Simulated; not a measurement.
Here is a calculation.

Contents of input.yaml:

```yaml
crystal:
  lattice:
    - [2.671606, 0.0, 0.0]
    - [0.0, 2.671606, 0.0]
    - [0.0, 0.0, 2.131882]
  atoms:
    - { symbol: O, position: [0.5, 0.5, 0.5] }
    - { symbol: Li, position: [0.0, 0.0, 0.0] }
hamiltonian:
  xc: r2scan
  pseudopotentials: { kind: paw }
kpoints:
  mp_grid: { grid: [10, 10, 12] }
  band_path:
    path:
      - [[0.0, 0.0, 0.0], [0.0, 0.5, 0.0], [0.5, 0.5, 0.0], [0.0, 0.0, 0.0], [0.0, 0.0, 0.5], [0.0, 0.5, 0.5], [0.5, 0.5, 0.5], [0.0, 0.0, 0.5]]
      - [[0.0, 0.5, 0.0], [0.0, 0.5, 0.5]]
      - [[0.5, 0.5, 0.0], [0.5, 0.5, 0.5]]
    npoints: 14
scf:
  occupations: { method: fermi_dirac, width: 0.05 }
  n_extra_bands: 6
output:
  forces: true
  stress: true
  eigenvalues: true
  fatbands: false
```

Potentials or basis: built-in PAW.

Command:

```sh
$ dft run input.yaml --threads 2 --pin off --max-ram 5632MiB --backend cpu --events-out ev --progress --plain --runs-dir out
```

Predict the band gap on the k mesh.

none (metal or under the smearing width).

Estimate the pressure.

-5.7 GPa.

Stress tensor (GPa, compression positive):
```
 -0.95   0.00   0.00
  0.00  -0.95   0.00
  0.00   0.00 -15.30
```

Caveat: an odd number of electrons without spin polarisation forces a metal; a magnetic or distorted state may lie lower; the PAW data sets come from PBE, with cores solved anew for the run's functional, which leaves a small shift of forces and pressure.

The r2SCAN band structure behind this (2 atoms in its input) needed 1.3 s of wall time on 2 threads of Intel Xeon 6975P-C (Granite Rapids), with a peak memory of 0.33 GiB. The host was shared, and the program was a development build.
